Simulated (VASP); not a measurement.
**DySb under changes of volume**

One of the cells (29.701 Å³/atom); the others are scaled copies at fixed shape and fractional positions:

```
CELL_PARAMETERS angstrom
0.00000 3.09687 3.09687
3.09687 0.00000 3.09687
3.09687 3.09687 0.00000
ATOMIC_POSITIONS crystal
Dy 0.00000 0.00000 0.00000
Sb 0.50000 0.50000 0.50000
```

| Quantity | Value |
| --- | --- |
| Program | VASP 6.6.1 |
| Functional | PBE |
| Potentials or basis | VASP PAW PBE potentials, release 64 (Dy, Sb) |
| Cutoff | 520 eV |
| k mesh | 8 × 8 × 8 |
| Occupations | fermi-dirac, width 0.05 eV |
| Spin | collinear spin, ferromagnetic start |
| Starting moments | [5.0, 0.0] μB |

```tsv
volume (Å³/atom)	energy over the lowest point (meV/atom)	pressure (GPa)	moment (μB per cell)
27.372	70.07	7.2	4.78
27.954	46.81	5.7	4.78
28.536	?	?	?
29.701	6.47	2.0	4.76
30.283	1.43	0.9	4.75
30.866	0.00	-0.1	4.74
```

Question: What does the run at 28.536 Å³/atom give?

Answer: Energy over the lowest point 28.75 meV/atom; pressure 4.3 GPa; moment 4.77 μB per cell.

Worked out: A Birch-Murnaghan fit of order 3 (a polynomial in V^(-2/3)) to the other rows has its minimum at 30.82 Å³/atom with B0 = V·E''(V) = 48 GPa and B' = 3.8. It gives 28.76 meV/atom at 28.536 Å³/atom, against the run's 28.75, and -dE/dV = 4.3 GPa, against 4.3. A straight line through the other rows of the moment, of slope -0.0117 μB per Å³/atom, gives 4.77 μB, against the run's 4.77.

Energies are extrapolated to zero smearing.

Caveats: the magnetic or orbital state may not be the lowest; without U or exact exchange the f levels are misplaced, which can close gaps and shift moments and volumes.

Run times: 6 timed runs behind this (PBE equation of state; inputs of 2 atoms) took 1.9 to 3.7 min of wall time each (median 2.7 min), on one MPI rank of Intel Xeon Platinum 8488C (Sapphire Rapids). Launch command: `mpirun -np 1 vasp_std > vasp.out`. The hosts were shared with other jobs, which can slow a run.
